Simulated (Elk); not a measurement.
An Elk run on Mo with settings drawn from a wide range, so not all are converged; totals and levels move with the basis, and no second program has checked them. Computed with DFT, PBE, all-electron APW+lo, Dirac cores, scalar-relativistic bands (Elk 11.2.3 with local patches). Elk's input is in atomic units.

Command: `OMP_NUM_THREADS=1 elk` The run took 30 s on 1 thread of Arm Neoverse V1, with other jobs on the host, peak memory 0.08 GiB.

```
tasks
  0
  110
  115
  195

xctype
  20

rgkmax
  7

gmaxvr
  12

lmaxapw
  12

lmaxo
  8

lmaxi
  4

nrmtscf
  1.5

nempty
  4

epspot
  1e-06

epsengy
  0.0001

maxscl
  100

swidth
  0.001

stype
  3

lradstp
  4

mixtype
  3

hmaxvr
  4

tforce
  .false.

lorbcnd
  .true.

sppath
  './'

avec
  0.00000000000 3.90674593867 3.90674593867
  3.90674593867 0.00000000000 3.90674593867
  3.90674593867 3.90674593867 0.00000000000

atoms
  1
  'Mo.in'
  1
  0.000000000000 0.000000000000 0.000000000000   0.000 0.000 0.000

ngridk
  14 14 14
```

Muffin-tin radii in the species files: Mo 2.11 bohr.

The geometry is COD entry 1534907, unchecked; take it as a test cell. The listed cell was then made from it by scaling, straining or moving an atom.

INFO.OUT:

```
┌─────────────────────────┐
│ Elk code version 11.2.3 │
└─────────────────────────┘

All units are atomic (Hartree, Bohr, etc.)

┌─────────────────────────────────────────────────┐
│ Ground-state run starting from atomic densities │
└─────────────────────────────────────────────────┘

Lattice vectors :
   0.000000000       3.906745939       3.906745939
   3.906745939       0.000000000       3.906745939
   3.906745939       3.906745939       0.000000000

Reciprocal lattice vectors :
 -0.8041456247      0.8041456247      0.8041456247
  0.8041456247     -0.8041456247      0.8041456247
  0.8041456247      0.8041456247     -0.8041456247

Unit cell volume      :    119.2546999
Brillouin zone volume :    2.080003671

Muffin-tin inner radius fraction :   0.1000000000E-01

Nuclei treated as point charges

Species : 1 (Mo)
 parameters loaded from : Mo.in
 name : molybdenum
 nuclear charge    :   -42.00000000
 electronic charge :    42.00000000
 atomic mass :    174887.9214
 muffin-tin radius :    2.110000000
 number of radial points in muffin-tin :    897
 inner part over the whole radius :   0.9928103646E-02
 number on inner part of muffin-tin    :    641
 approximate nuclear radius :   0.8334154960E-04
 number of mesh points to nuclear radius :    334
 atomic positions (lattice), magnetic fields (Cartesian) :
  1 :   0.00000000  0.00000000  0.00000000    0.00000000  0.00000000  0.00000000

Total number of atoms per unit cell :    1
Total muffin-tin volume :    39.34920616
 ratio of muffin-tin to unit cell volume :   0.3299593744

Spin treatment :
 spin-unpolarised

Number of Bravais lattice symmetries :   48
Number of crystal symmetries         :   48
Crystal has inversion symmetry
Real symmetric eigensolver will be used

k-point grid :     14    14    14
k-point offset :    0.000000000       0.000000000       0.000000000
k-point set is reduced with full crystal symmetry group
Total number of k-points :      104

Muffin-tin radius times maximum |G+k| :    7.000000000
 using average radius
Maximum |G+k| for APW functions       :    3.317535545
Maximum (1/2)|G+k|²                   :    5.503021046
Maximum |G| for potential and density :    12.00000000
Constant for pseudocharge density :    6
 order of it for each species :   13
 order of it for pair densities of each species (exact exchange by exxq0 0: 15) :   10
Radial integration step length :    4

G-vector grid sizes :     24    24    24
Number of G-vectors :     3479

Maximum angular momentum used for
 APW functions            :   12
 outer part of muffin-tin :    8
 inner part of muffin-tin :    4

Total nuclear charge    :   -42.00000000
Total core charge       :    28.00000000
Total valence charge    :    14.00000000
Total excess charge     :    0.000000000
Total electronic charge :    42.00000000

Effective Wigner radius, rₛ :   0.8784408726

Number of empty states         :      4
Total number of valence states :     12
Total number of core states    :     28

Conduction state local-orbitals added automatically
Third-order local-orbitals added for an l without core states : F
Total number of local-orbitals :     99

Exchange-correlation functional :     20     0     0
 Perdew-Burke-Ernzerhof, Phys. Rev. Lett. 77, 3865 (1996)
 gradient requirement :    1
 generalised gradient approximation (GGA)

Smearing type :    3
 Fermi-Dirac
Smearing width :   0.1000000000E-02
Effective electronic temperature (K) :    315.7750248

Mixing type :    3
 Broyden mixing, J. Phys. A: Math. Gen. 17, L317 (1984)

Kohn-Sham potential initialised from atomic data

┌──────────────────────────────┐
│ Self-consistent loop started │
└──────────────────────────────┘

┌─────────────────┐
│ Loop number : 1 │
└─────────────────┘

Energies :
 Fermi                       :     0.34371166161508
 sum of occupied eigenvalues :     -2405.7692070990
 electron kinetic            :      4193.9002277812
 core electron kinetic       :      4102.3636688465
 Coulomb                     :     -8120.4447195551
 Coulomb potential           :     -6443.7024202433
 nuclear-nuclear             :     -517.54687970504
 electron-nuclear            :     -8773.4589918934
 Hartree                     :      1170.5611520433
 Madelung                    :     -4898.5935094335
 xc potential                :     -155.96701463688
 exchange                    :     -121.36172326987
 correlation                 :     -2.1984836578189
 electron entropic           :    -0.14447002422224E-03
 total energy                :     -4050.1048431717

Density of states at Fermi energy :    42.55877209
 (states/Hartree/unit cell)

Estimated indirect band gap :   0.8256895512E-03
 from k-point 29 to k-point 27
Estimated direct band gap   :   0.3134357956E-02
 at k-point 20

Charges :
 core                        :    28.00000000
 valence                     :    14.00000000
 interstitial                :    3.539372683
 muffin-tins (core leakage)
  species : 1 (Mo)
   atom 1                    :    38.46062732     (  0.1537923157E-04)
 total in muffin-tins        :    38.46062732
 total calculated charge     :    42.00000144
 total charge                :    42.00000000
 error                       :   0.1439438236E-05

┌─────────────────┐
│ Loop number : 2 │
└─────────────────┘

Energies :
 Fermi                       :     0.34442709672178
 sum of occupied eigenvalues :     -2405.8089384726
 electron kinetic            :      4194.0262523079
 core electron kinetic       :      4102.4226373665
 Coulomb                     :     -8120.5291750118
 Coulomb potential           :     -6443.6523608190
 nuclear-nuclear             :     -517.54687970504
 electron-nuclear            :     -8773.6825093321
 Hartree                     :      1170.7002140254
 Madelung                    :     -4898.7029946023
 xc potential                :     -156.18282996154
 exchange                    :     -121.36742245752
 correlation                 :     -2.1984383874853
 electron entropic           :    -0.14623028331202E-03
 total energy                :     -4050.0689297792

Density of states at Fermi energy :    43.39331783
 (states/Hartree/unit cell)

Estimated indirect band gap :   0.7736042754E-03
 from k-point 87 to k-point 27
Estimated direct band gap   :   0.3109225899E-02
 at k-point 20

Charges :
 core                        :    28.00000000
 valence                     :    14.00000000
 interstitial                :    3.533051137
 muffin-tins (core leakage)
  species : 1 (Mo)
   atom 1                    :    38.46694886     (  0.1535365610E-04)
 total in muffin-tins        :    38.46694886
 total calculated charge     :    42.00000129
 total charge                :    42.00000000
 error                       :   0.1294211742E-05

RMS change in Kohn-Sham potential (target) :   0.1319429080     (  0.1000000000E-05)
Absolute change in total energy (target)   :   0.3591339249E-01 (  0.1000000000E-03)

[... loops left out ...]

┌──────────────────┐
│ Loop number : 14 │
└──────────────────┘

Energies :
 Fermi                       :     0.45449666446089
 sum of occupied eigenvalues :     -2403.6461077451
 electron kinetic            :      4198.1388759055
 core electron kinetic       :      4102.2035001749
 Coulomb                     :     -8123.8565603127
 Coulomb potential           :     -6440.3426034180
 nuclear-nuclear             :     -517.54687970504
 electron-nuclear            :     -8783.9077728012
 Hartree                     :      1177.5980921935
 Madelung                    :     -4903.6852586037
 xc potential                :     -161.44238023267
 exchange                    :     -121.64520232699
 correlation                 :     -2.1957372733483
 electron entropic           :    -0.10805711543299E-03
 total energy                :     -4049.5587320646

Density of states at Fermi energy :    30.99626141
 (states/Hartree/unit cell)

Estimated indirect band gap :   0.4420704128E-03
 from k-point 22 to k-point 58
Estimated direct band gap   :   0.4209929004E-02
 at k-point 58

Charges :
 core                        :    28.00000000
 valence                     :    14.00000000
 interstitial                :    3.183897033
 muffin-tins (core leakage)
  species : 1 (Mo)
   atom 1                    :    38.81610297     (  0.1444347876E-04)
 total in muffin-tins        :    38.81610297
 total calculated charge     :    41.99998760
 total charge                :    42.00000000
 error                       :   0.1240177448E-04

RMS change in Kohn-Sham potential (target) :   0.9201127356E-07 (  0.1000000000E-05)
Absolute change in total energy (target)   :   0.5959054761E-04 (  0.1000000000E-03)

Convergence targets achieved

┌──────────────────┐
│ Loop number : 15 │
└──────────────────┘

Energies :
 Fermi                       :     0.45449693232011
 sum of occupied eigenvalues :     -2403.6461065984
 electron kinetic            :      4198.1388756648
 core electron kinetic       :      4102.2034922762
 Coulomb                     :     -8123.8565592993
 Coulomb potential           :     -6440.3426016118
 nuclear-nuclear             :     -517.54687970504
 electron-nuclear            :     -8783.9077720831
 Hartree                     :      1177.5980924889
 Madelung                    :     -4903.6852584934
 xc potential                :     -161.44238065138
 exchange                    :     -121.64520228953
 correlation                 :     -2.1957372723170
 electron entropic           :    -0.10805718595864E-03
 total energy                :     -4049.5587312535

Density of states at Fermi energy :    30.99629053
 (states/Hartree/unit cell)

Estimated indirect band gap :   0.4420707083E-03
 from k-point 22 to k-point 58
Estimated direct band gap   :   0.4209937751E-02
 at k-point 58

Charges :
 core                        :    28.00000000
 valence                     :    14.00000000
 interstitial                :    3.183897085
 muffin-tins (core leakage)
  species : 1 (Mo)
   atom 1                    :    38.81610292     (  0.1444347144E-04)
 total in muffin-tins        :    38.81610292
 total calculated charge     :    41.99998760
 total charge                :    42.00000000
 error                       :   0.1240172300E-04

┌──────────────────────────────┐
│ Self-consistent loop stopped │
└──────────────────────────────┘

Wrote STATE.OUT
```

Elk prints its gap estimates for metals too, where they mean nothing.
